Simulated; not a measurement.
**Trends among crystals of one structure type (Pm-3m)**

All 4 crystals share space group Pm-3m (No. 221) and the same kinds of sites, 2 atoms in the primitive cell. They are database entries and needn't be the stable phases. The set is a selection: crystals with an unstable lattice, a very soft shear in a metal or doubtful stress slopes were left out. Cells are relaxed by PAW under the functional.

Quantity: elastic moduli (Hill averages, relaxed ions; θ_D from sound speeds over directions). Level: PBEsol, all-electron LAPW, scalar-relativistic.

| crystal | cell (conventional) | k mesh | smearing (eV) | B (GPa) | G (GPa) | C11 (GPa) | C44 (GPa) | ν | θ_D (K) |
| --- | --- | --- | --- | --- | --- | --- | --- | --- | --- |
| CuPd | a = 2.962 Å | 16×16×16 | 0.08 | 185 | 52.3 | 206 | 109 | 0.371 | 296 |
| InPd | a = 3.247 Å | 14×14×14 | 0.05 | ? | ? | ? | ? | ? | ? |
| RbCl | a = 3.886 Å | 6×6×6 | none | 20.1 | 11.6 | 44.5 | 8.5 | 0.258 | 195 |
| RbBr | a = 4.070 Å | 6×6×6 | none | 17.2 | 9.9 | 37.5 | 7.4 | 0.258 | 158 |

Task: What did the calculation give for InPd?

Result: B = 137 GPa, G = 28.5 GPa, C11 = 148 GPa, C44 = 61.0 GPa, ν = 0.403, θ_D = 202 K.

Keep in mind: responses of metals move with mesh and smearing (CuPd, InPd); the softest shear constant rests on one k mesh, and a soft shear can herald a distortion on cooling (CuPd, InPd).

Time and hardware: 4 timed runs behind this (PBEsol elastic-constant; inputs of 2 atoms) needed 23 s to 20 min of wall time each, on one thread of various AMD EPYC, Arm Neoverse and Intel Xeon processors. Launch command of the longest: `dft run input.yaml --threads 1 --pin off --max-ram 2560MiB --backend cpu --events-out ev --progress --plain --runs-dir out`. The hosts were shared, so the times are rough. The program was a development build.
